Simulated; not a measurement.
# BN (P6_3/mmc): further runs

Runs on BN. Level: PBEsol. Tasks: relaxation of cell and atoms.

Everything below comes from runs of the program. Logs are shortened: lines on timing, memory, paths and dates and some standing lists are left out, and cuts for length are marked.

### Step 1. The structure

Symmetry: P6_3/mmc, No. 194, hexagonal system. The conventional cell has a = 2.498 Å, b = 2.498 Å, c = 6.636 Å, α = 90.00°, β = 90.00°, γ = 120.00°. N (site symmetry -6m2) has 3 B at 1.44 Å as nearest neighbours. B (site symmetry -6m2) is surrounded by 3 N at 1.44 Å.

### Step 2. Relaxation of cell and atoms, PBEsol, target pressure 10 GPa, at which the enthalpy is minimised

Contents of input.yaml:

```yaml
crystal:
  lattice:
    - [2.49824, 0.0, 0.0]
    - [-1.24912, 2.1635393048, 0.0]
    - [0.0, 0.0, 6.6357]
  atoms:
    - { symbol: "N", position: [0.6666666667, 0.3333333333, 0.25] }
    - { symbol: "N", position: [0.3333333333, 0.6666666667, 0.75] }
    - { symbol: B, position: [0.6666666667, 0.3333333333, 0.75] }
    - { symbol: B, position: [0.3333333333, 0.6666666667, 0.25] }
kpoints:
  mp_grid: { grid: [12, 12, 4] }
scf:
  occupations: { method: fermi_dirac, width: 0.05 }
hamiltonian:
  xc: pbesol
  pseudopotentials: { kind: all_electron, lapw: { basis_error: 0.002 } }
output:
  forces: true
  stress: true
relax:
  f_tol: 0.02
  max_steps: 60
  cell: { p_target: 10 }
```

Potentials or basis: all-electron LAPW, scalar-relativistic.

Run with:

```bash
$ dft run input.yaml --threads 2 --pin off --max-ram 8192MiB --backend cpu --events-out ev --progress --plain --runs-dir out
```

The log of the run:

```text
Warning: RAYON_NUM_THREADS=2 ignored (pool sized by the plan → 2); use --threads N
The last accepted step is kept in <dir> (removed where the run ends without a failure and the disk answers)
LAPW: plane waves up to 11.588 Å⁻¹, error target 2.0e-3 eV per atom; small_component_spin mean_spin; B in spheres of 0.661 Å, 5 of its electrons in bands, Dirac shells []; N in spheres of 0.738 Å, 7 of its electrons in bands, Dirac shells [] (how accurate: hamiltonian.pseudopotentials.lapw.basis_error, Limitations)
Engine: dft, aarch64-unknown-linux-gnu
Pseudopotentials: kind: all_electron
Pseudopotential: N, LAPW, valence charge 7, lapw/all_electron/scalar/gaussian/N, Koelling and Harmon's equation, gaussian nucleus
Pseudopotential: B, LAPW, valence charge 5, lapw/all_electron/scalar/gaussian/B, Koelling and Harmon's equation, gaussian nucleus
Functional definition: PBEsol
  exchange = pbesol_x
  correlation = pbesol_c
Crystal: 4 atoms, lattice volume = 35.866 Å³
Basis set: ecut = 511.6420408194639 eV, 967 PW (Γ), exchange–correlation at level 2
Bands: 16, of which v1, the nominal top of the filled ones, is band 12 counted from 1 (11 counted from 0)
Symmetry: 24 space group operations
Space group: P63/mmc (ITA 194), of the structure as read, at distance tolerance 3.3e-5 Å
k-points: 57 of 576
Non-local potential: N, projectors of the file, none
Non-local potential: B, projectors of the file, none
Initial density: superposition of atomic densities (chi_scale 0.1, normalization cell, long waves kept (reshape's long-wave potential 0.00 eV rms))
Initial wavefunctions: plane waves of lowest kinetic energy (no species holds an atomic orbital)
Functional: x = pbesol(κ = 0.804, μ = 0.12345679012345678), c = pbesol(β = 0.046)
iter 1 solved again at ethr=3.57e-2 eV; its pass at ethr=1.00e-1 eV (dr2=8.56e0 eV) is discarded
SCF iter   1: F=—  HF=-4323.956688 eV  |F-HF|=—  |Δ(HF+E_count)|=         —  Δρ=1.56e-1  dr2=8.57e0  ethr=3.57e-2  ⟨swp⟩=2.2  Hψ=6539  notcnv=0
preconditioner: auto → none  [insulator: Δε(μ)=6.135 eV  Ē_g=17.248 eV  σ=0.050 eV  W_gap=1.00  n_scr=4 (ndim 8)  ℏωp=24.8 eV  f_vac=0.000  D(μ)=0.00/eV (n_scr^D=0)  ε∞_Penn≈3.1]
iter 2 solved again at ethr=3.08e-3 eV; its pass at ethr=3.57e-2 eV (dr2=7.40e-1 eV) is discarded
SCF iter   2: F=—  HF=-4320.761953 eV  |F-HF|=—  |Δ(HF+E_count)|=    3.19e0  Δρ=5.93e-2  dr2=7.42e-1  ethr=3.08e-3  ⟨swp⟩=2.1  Hψ=4930  notcnv=0  defer=1
SCF iter   3: F=—  HF=-4320.426855 eV  |F-HF|=—  |Δ(HF+E_count)|=   3.35e-1  Δρ=2.26e-2  dr2=1.20e-1  ethr=3.08e-3  ⟨swp⟩=3.0  Hψ=2615  notcnv=0
SCF iter   4: F=—  HF=-4320.395447 eV  |F-HF|=—  |Δ(HF+E_count)|=         —  Δρ=5.02e-3  dr2=4.73e-3  ethr=4.99e-4  ⟨swp⟩=3.0  Hψ=2677  notcnv=0
the basis was enlarged: its passes take 62.4 KiB over the memory plan, 2 of 2 planned eigensolver slots
SCF iter   5: F=—  HF=-4320.395283 eV  |F-HF|=—  |Δ(HF+E_count)|=   1.64e-4  Δρ=5.55e-4  dr2=4.62e-5  ethr=1.97e-5  ⟨swp⟩=3.0  Hψ=2407  notcnv=0
SCF iter   6: F=—  HF=-4320.395298 eV  |F-HF|=—  |Δ(HF+E_count)|=   1.48e-5  Δρ=4.21e-5  dr2=2.46e-7  ethr=1.92e-7  ⟨swp⟩=2.9  Hψ=2181  notcnv=0
SCF iter   7: F=-4320.395298 eV  HF=-4320.395298 eV  |F-HF|=3.21e-10  |Δ(HF+E_count)|=   2.30e-7  Δρ=2.14e-6  dr2=9.00e-10  ethr=1.03e-9  ⟨swp⟩=3.0  Hψ=2417  notcnv=0
SCF 1 converged in 7 iterations: F = -4320.395298 eV  dr2 = 9.00e-10
relax step   1: F+E_penalty+E_count = -4320.39529774 eV  Δ(F+E_penalty+E_count) = +0.000e0 eV  max|allowed force component| = 5.829e-16 eV/Å  Δτ_max = 0.0000 Å  P = +2.134 GPa  Ω = 35.866 Å³  (7 SCF iters, accepted)
Crystal: 4 atoms, lattice volume = 33.852 Å³
Basis set: ecut = 531.7388185556295 eV, 967 PW (Γ), exchange–correlation at level 2
Initial density: handed on by an earlier stage of this run
Initial wavefunctions: those handed on with the density
iter 1 solved again at ethr=1.87e-5 eV; its pass at ethr=1.00e-1 eV (dr2=4.48e-3 eV) is discarded
SCF iter   1: F=—  HF=-4320.366789 eV  |F-HF|=—  |Δ(HF+E_count)|=         —  Δρ=5.07e-3  dr2=4.28e-3  ethr=1.87e-5  ⟨swp⟩=4.5  Hψ=5625  notcnv=0
preconditioner: auto → none  [insulator: Δε(μ)=4.053 eV  Ē_g=15.972 eV  σ=0.050 eV  W_gap=1.00  n_scr=4 (ndim 8)  ℏωp=25.5 eV  f_vac=0.029  D(μ)=0.00/eV (n_scr^D=0)  ε∞_Penn≈3.6]
SCF iter   2: F=—  HF=-4320.367566 eV  |F-HF|=—  |Δ(HF+E_count)|=   7.77e-4  Δρ=2.28e-3  dr2=9.64e-4  ethr=1.78e-5  ⟨swp⟩=2.0  Hψ=2052  notcnv=0
SCF iter   3: F=—  HF=-4320.368033 eV  |F-HF|=—  |Δ(HF+E_count)|=   4.67e-4  Δρ=9.74e-4  dr2=1.70e-4  ethr=4.02e-6  ⟨swp⟩=3.0  Hψ=2438  notcnv=0
iter 4 solved again at ethr=4.16e-9 eV; its pass at ethr=7.07e-7 eV (dr2=9.99e-7 eV) is discarded
SCF iter   4: F=—  HF=-4320.368042 eV  |F-HF|=—  |Δ(HF+E_count)|=   9.44e-6  Δρ=7.29e-5  dr2=1.01e-6  ethr=4.16e-9  ⟨swp⟩=2.9  Hψ=4231  notcnv=0
SCF iter   5: F=-4320.368043 eV  HF=-4320.368043 eV  |F-HF|=3.40e-10  |Δ(HF+E_count)|=   9.26e-7  Δρ=6.94e-6  dr2=7.31e-9  ethr=4.16e-9  ⟨swp⟩=3.0  Hψ=2238  notcnv=0
SCF 2 converged in 5 iterations: F = -4320.368043 eV  dr2 = 7.31e-9
relax step   2: F+E_penalty+E_count = -4320.36804318 eV  Δ(F+E_penalty+E_count) = +2.725e-2 eV  max|allowed force component| = 1.286e-15 eV/Å  Δτ_max = 0.0000 Å  P = +5.943 GPa  Ω = 33.852 Å³  (5 SCF iters, accepted)
Crystal: 4 atoms, lattice volume = 32.022 Å³
Basis set: ecut = 551.8111535193948 eV, 967 PW (Γ), exchange–correlation at level 2
iter 1 solved again at ethr=1.92e-5 eV; its pass at ethr=1.00e-1 eV (dr2=4.60e-3 eV) is discarded
SCF iter   1: F=—  HF=-4320.317721 eV  |F-HF|=—  |Δ(HF+E_count)|=         —  Δρ=5.90e-3  dr2=4.56e-3  ethr=1.92e-5  ⟨swp⟩=4.5  Hψ=5630  notcnv=0
preconditioner: auto → none  [insulator: Δε(μ)=3.979 eV  Ē_g=16.131 eV  σ=0.050 eV  W_gap=1.00  n_scr=4 (ndim 8)  ℏωp=26.2 eV  f_vac=0.014  D(μ)=0.00/eV (n_scr^D=0)  ε∞_Penn≈3.6]
SCF iter   2: F=—  HF=-4320.318434 eV  |F-HF|=—  |Δ(HF+E_count)|=   7.13e-4  Δρ=2.62e-3  dr2=1.02e-3  ethr=1.90e-5  ⟨swp⟩=2.0  Hψ=2059  notcnv=0
SCF iter   3: F=—  HF=-4320.318888 eV  |F-HF|=—  |Δ(HF+E_count)|=   4.54e-4  Δρ=1.07e-3  dr2=1.69e-4  ethr=4.25e-6  ⟨swp⟩=3.0  Hψ=2351  notcnv=0
[... 27 lines left out ...]
relax step   5: F+E_penalty+E_count = -4320.24671614 eV  Δ(F+E_penalty+E_count) = -1.025e-2 eV  max|allowed force component| = 6.106e-16 eV/Å  Δτ_max = 0.0000 Å  P = +9.924 GPa  Ω = 30.484 Å³  (4 SCF iters, accepted)
Crystal: 4 atoms, lattice volume = 30.475 Å³
Basis set: ecut = 570.3372603725645 eV, 967 PW (Γ), exchange–correlation at level 2
iter 1 solved again at ethr=5.30e-9 eV; its pass at ethr=1.00e-1 eV (dr2=1.27e-6 eV) is discarded
SCF iter   1: F=—  HF=-4320.246119 eV  |F-HF|=—  |Δ(HF+E_count)|=         —  Δρ=2.37e-5  dr2=2.34e-7  ethr=5.30e-9  ⟨swp⟩=4.0  Hψ=4413  notcnv=0
preconditioner: auto → none  [insulator: Δε(μ)=3.985 eV  Ē_g=16.259 eV  σ=0.050 eV  W_gap=1.00  n_scr=4 (ndim 8)  ℏωp=26.9 eV  f_vac=0.012  D(μ)=0.00/eV (n_scr^D=0)  ε∞_Penn≈3.7]
SCF iter   2: F=-4320.246119 eV  HF=-4320.246119 eV  |F-HF|=1.19e-8  |Δ(HF+E_count)|=   8.56e-8  Δρ=8.73e-6  dr2=2.83e-8  ethr=9.74e-10  ⟨swp⟩=3.0  Hψ=2269  notcnv=0
SCF 6 converged in 2 iterations: F = -4320.246119 eV  dr2 = 2.83e-8
relax step   6: F+E_penalty+E_count = -4320.24611879 eV  Δ(F+E_penalty+E_count) = +5.974e-4 eV  max|allowed force component| = 1.138e-15 eV/Å  Δτ_max = 0.0000 Å  P = +9.997 GPa  Ω = 30.475 Å³  (2 SCF iters, accepted)
Basis set: ecut = 570.3372603725645 eV, 935 PW (Γ), exchange–correlation at level 2
iter 1 solved again at ethr=7.32e-10 eV; its pass at ethr=1.00e-1 eV (dr2=1.76e-7 eV) is discarded
SCF iter   1: F=—  HF=-4320.247543 eV  |F-HF|=—  |Δ(HF+E_count)|=         —  Δρ=9.60e-5  dr2=1.76e-7  ethr=7.32e-10  ⟨swp⟩=5.1  Hψ=6323  notcnv=0
preconditioner: auto → none  [insulator: Δε(μ)=3.985 eV  Ē_g=16.259 eV  σ=0.050 eV  W_gap=1.00  n_scr=4 (ndim 8)  ℏωp=26.9 eV  f_vac=0.009  D(μ)=0.00/eV (n_scr^D=0)  ε∞_Penn≈3.7]
SCF iter   2: F=-4320.247547 eV  HF=-4320.247546 eV  |F-HF|=8.76e-7  |Δ(HF+E_count)|=   2.75e-6  Δρ=4.88e-5  dr2=4.27e-8  ethr=7.32e-10  ⟨swp⟩=3.0  Hψ=2459  notcnv=0
SCF 7 converged in 2 iterations: F = -4320.247547 eV  dr2 = 4.27e-8
relax step   7: F+E_penalty+E_count = -4320.24754698 eV  Δ(F+E_penalty+E_count) = -1.428e-3 eV  max|allowed force component| = 9.899e-16 eV/Å  Δτ_max = 0.0000 Å  P = +9.996 GPa  Ω = 30.475 Å³  stress off target by 1.07e-1 GPa  SCF on the basis re-selected at this cell (its energy is not comparable with the rows above)  (2 SCF iters)
basis re-selected at this cell: Δ(F+E_penalty+E_count) = -1.428e-3 eV, ΔP = -0.001 GPa vs the last step (what re-selecting the basis moved, after the strain that the cell walked since its last selection, with what the two solves' SCF thresholds leave and, on support functions, any second-order correction that the steps lacked; it is no measure of the basis error at this ecutwfc). The dense FFT grid was sized anew with the basis: this SCF ran on 20×20×48 points, the steps before it on 20×20×50, so part of this shift can come from that change (see relax.cell in the input reference). This SCF's stress stands 1.07e-1 GPa from its target on what of the cell is left free (relax.cell.stress_tol is 5.00e-2 GPa) and its largest allowed force component is 9.90e-16 eV/Å (relax.f_tol is 2.00e-2 eV/Å): not within both, so this SCF does not close the relaxation
Crystal: 4 atoms, lattice volume = 30.445 Å³
Basis set: ecut = 570.7030067957699 eV, 935 PW (Γ), exchange–correlation at level 2
iter 1 solved again at ethr=2.52e-7 eV; its pass at ethr=1.00e-1 eV (dr2=6.06e-5 eV) is discarded
SCF iter   1: F=—  HF=-4320.245729 eV  |F-HF|=—  |Δ(HF+E_count)|=         —  Δρ=1.52e-4  dr2=2.53e-6  ethr=2.52e-7  ⟨swp⟩=4.7  Hψ=4604  notcnv=0
preconditioner: auto → none  [insulator: Δε(μ)=3.979 eV  Ē_g=16.260 eV  σ=0.050 eV  W_gap=1.00  n_scr=4 (ndim 8)  ℏωp=26.9 eV  f_vac=0.009  D(μ)=0.00/eV (n_scr^D=0)  ε∞_Penn≈3.7]
SCF iter   2: F=—  HF=-4320.245730 eV  |F-HF|=—  |Δ(HF+E_count)|=   7.28e-7  Δρ=6.67e-5  dr2=5.03e-7  ethr=1.06e-8  ⟨swp⟩=3.0  Hψ=2313  notcnv=0
SCF iter   3: F=-4320.245730 eV  HF=-4320.245730 eV  |F-HF|=3.86e-8  |Δ(HF+E_count)|=   3.19e-7  Δρ=2.78e-5  dr2=8.48e-8  ethr=2.10e-9  ⟨swp⟩=3.0  Hψ=2166  notcnv=0
SCF 8 converged in 3 iterations: F = -4320.245730 eV  dr2 = 8.48e-8
relax step   8: F+E_penalty+E_count = -4320.24573011 eV  Δ(F+E_penalty+E_count) = +1.817e-3 eV  max|allowed force component| = 8.974e-16 eV/Å  Δτ_max = 0.0000 Å  P = +10.004 GPa  Ω = 30.445 Å³  (3 SCF iters, accepted)
iter 1 solved again at ethr=3.62e-10 eV; its pass at ethr=1.00e-1 eV (dr2=8.69e-8 eV) is discarded
SCF iter   1: F=—  HF=-4320.245731 eV  |F-HF|=—  |Δ(HF+E_count)|=         —  Δρ=2.82e-5  dr2=8.66e-8  ethr=3.62e-10  ⟨swp⟩=5.0  Hψ=4677  notcnv=0  reapply=2
preconditioner: auto → none  [insulator: Δε(μ)=3.979 eV  Ē_g=16.260 eV  σ=0.050 eV  W_gap=1.00  n_scr=4 (ndim 8)  ℏωp=26.9 eV  f_vac=0.012  D(μ)=0.00/eV (n_scr^D=0)  ε∞_Penn≈3.7]
SCF iter   2: F=-4320.245731 eV  HF=-4320.245731 eV  |F-HF|=1.28e-8  |Δ(HF+E_count)|=   4.14e-8  Δρ=1.27e-5  dr2=1.82e-8  ethr=3.61e-10  ⟨swp⟩=2.8  Hψ=2132  notcnv=0
SCF 9 converged in 2 iterations: F = -4320.245731 eV  dr2 = 1.82e-8
relax step   9: F+E_penalty+E_count = -4320.24573070 eV  Δ(F+E_penalty+E_count) = -5.903e-7 eV  max|allowed force component| = 7.679e-16 eV/Å  Δτ_max = 0.0000 Å  P = +10.001 GPa  Ω = 30.445 Å³  stress off target by 1.67e-3 GPa  SCF on the basis re-selected at this cell (its energy is not comparable with the rows above)  (2 SCF iters)
basis re-selected at this cell: Δ(F+E_penalty+E_count) = -5.903e-7 eV, ΔP = -0.003 GPa vs the last step (what re-selecting the basis moved, after the strain that the cell walked since its last selection, with what the two solves' SCF thresholds leave and, on support functions, any second-order correction that the steps lacked; it is no measure of the basis error at this ecutwfc). This SCF's stress stands 1.67e-3 GPa from its target on what of the cell is left free (relax.cell.stress_tol is 5.00e-2 GPa) and its largest allowed force component is 7.68e-16 eV/Å (relax.f_tol is 2.00e-2 eV/Å): within both
SCF converged after 2 iterations
Free energy (F): -4320.245731 eV
Harris-Foulkes:  -4320.245731 eV  (|F-HF|=1.28e-8)
Internal energy: -4320.245731 eV  (E = F + TS)
E sigma→0 (E₀):  -4320.245731 eV
Fermi energy:    8.931730 eV
--- Per-component energies (eV) ---
  E_band       = -2123.779067
  E_kinetic    = 4309.572603
  E_xc         = -581.995914
  E_electrostatic = -8047.822420  (all electrons and nuclei)
  E_smearing   = -0.000000  (= −TS)
  E_closure    = 0.000000  (closes the sum)
  E_atoms      = -4283.694674  (free atoms, spherical and without spin; not in F)
  Σ components = -4320.245731   (vs F -4320.245731, Δ=0.00e0)
  Basis errors (estimates in eV, not in F): energy 1.2e-3 per atom: plane waves 1.1e-3 (7.3e-4 summed), levels above the bands 1.4e-69, relativity 2.9e-8, radial functions 6.9e-5, core shells 0.0e0; eigenvalues (radial functions only) 6.7e-6; not estimated: angular momenta, meshes, grids; target (lapw.basis_error) 2.0e-3; muffin-tin radii B 0.626 Å, N 0.699 Å
--- Forces (eV/Å), atoms counted from 1 ---
  atom   1  N     -0.00000000    -0.00000000     0.00000000
  atom   2  N      0.00000000     0.00000000    -0.00000000
  atom   3  B     -0.00000000    -0.00000000     0.00000000
  atom   4  B     -0.00000000     0.00000000    -0.00000000
  max |Σ_I F_I| component: 1.85e-16 eV/Å
--- Stress (GPa, compression-positive) ---
       10.001674      -0.000000       0.000000
        0.000000      10.001674       0.000000
        0.000000       0.000000       9.999900
  P = ⅓ Tr σ = 10.0011 GPa (100.011 kbar)
--- Relaxed structure (7 steps of the walk, 7 accepted, 2 SCFs on fresh bases) ---
  F+E_penalty+E_count = -4320.24573070 eV   max|allowed force component| = 7.679e-16 eV/Å   (the final SCF, on the basis selected at the relaxed cell)
  cell:  # Å, volume = 30.4453 Å³
    - [2.4870078826548014, -2.3442289206680627e-33, -8.753814316400675e-34]
    - [-1.2435039413274007, 2.153812005791206, -5.923165461414265e-18]
    - [-2.841843067499167e-33, -1.8166690554480216e-17, 5.683748178030271]
  atoms:
    - { symbol: N, position: [0.6666666666666666, 0.3333333333333333, 0.25] }
    - { symbol: N, position: [0.3333333333333333, 0.6666666666666666, 0.7500000000000001] }
    - { symbol: B, position: [0.6666666666666666, 0.3333333333333333, 0.7500000000000001] }
    - { symbol: B, position: [0.3333333333333333, 0.6666666666666666, 0.25] }
```

Run time: 39 s. Hardware: 2 threads of Arm Neoverse V2, shared host; peak memory 0.41 GiB.

Results:

* Free energy: -4320.2457 eV
* Relaxed volume: 7.61 Å³/atom
* Relaxed cell: a = 2.487 Å, b = 2.487 Å, c = 5.684 Å, α = 90.00°, β = 90.00°, γ = 120.00°
* Space group after relaxing (to 0.05 Å): P6_3/mmc (No. 194)
* Energy change on relaxing (the enthalpy is what falls): +37.4 meV/atom
* Ionic steps: 9
* Pressure after relaxing: 10.0 GPa
* Band gap on the k mesh: 3.98 eV

The path:
```csv
step,energy change (eV),largest force (eV/Å),volume (Å³)
1,0.0000,0.0000,35.87
2,0.0273,0.0000,33.85
3,0.0764,0.0000,32.02
4,0.1588,0.0000,30.32
5,0.1486,0.0000,30.48
6,0.1492,0.0000,30.47
7,0.1478,0.0000,30.47
8,0.1496,0.0000,30.45
9,0.1496,0.0000,30.45
```

Final structure:
```yaml
crystal:
  lattice:
    - [2.48701, 0.00000, 0.00000]
    - [-1.24350, 2.15381, 0.00000]
    - [0.00000, 0.00000, 5.68375]
  atoms:
    - { symbol: N, position: [0.66667, 0.33333, 0.25000] }
    - { symbol: N, position: [0.33333, 0.66667, 0.75000] }
    - { symbol: B, position: [0.66667, 0.33333, 0.75000] }
    - { symbol: B, position: [0.33333, 0.66667, 0.25000] }
```

Caveat: the volume moved by over 15 %; this functional lacks dispersion, which binds the layers, so the pressure and a relaxed spacing across them are unreliable.

(Part 1 of 2 ends here.)
